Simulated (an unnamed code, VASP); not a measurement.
# Two plane-wave programs on H

```
H
1.0
     6.91540    0.00000    0.00000
     0.00000    6.98903    0.00000
     0.00000    0.00000    7.17603
H
8
Direct
  0.42386 0.70581 0.56331
  0.92386 0.79419 0.43669
  0.57614 0.20581 0.93669
  0.07614 0.29419 0.06331
  0.57566 0.13105 0.86006
  0.07566 0.36895 0.13994
  0.42434 0.63105 0.63994
  0.92434 0.86895 0.36006
```

Alike in both runs: functional PBEsol; k mesh 4 × 4 × 4; occupations gaussian, width 0.02 eV; no spin polarisation.

The unnamed code relaxed the structure, and its values are those at the end. VASP's run is a single point on that final structure, the one shown.

```csv
,VASP,unnamed code
version,VASP 6.6.1,unnamed code
potentials or method,"VASP PAW PBE potentials, release 64 (H)","scalar-relativistic, plane waves, PAW"
plane-wave cutoff (eV),520,420
valence electrons in the cell,8,8
```

|  | VASP | unnamed code | unnamed code less VASP |
| --- | --- | --- | --- |
| gap on the k mesh at the Fermi level (eV) | 9.48 | 9.48 | +0.002 |
| least direct gap on the mesh (eV) | 9.52 | 9.52 | +0.002 |
| pressure (GPa) | -0.1 | 0.0 | +0.05 |
| rms of the force components (eV/Å) | 0.003 | 0.001 | -0.0018 |

Caveats: the PAW data sets were made with another functional, which shifts forces and pressure a little (VASP). PBEsol gaps usually lie below the measured ones, often by a third to a half. A k mesh can miss the band edges.
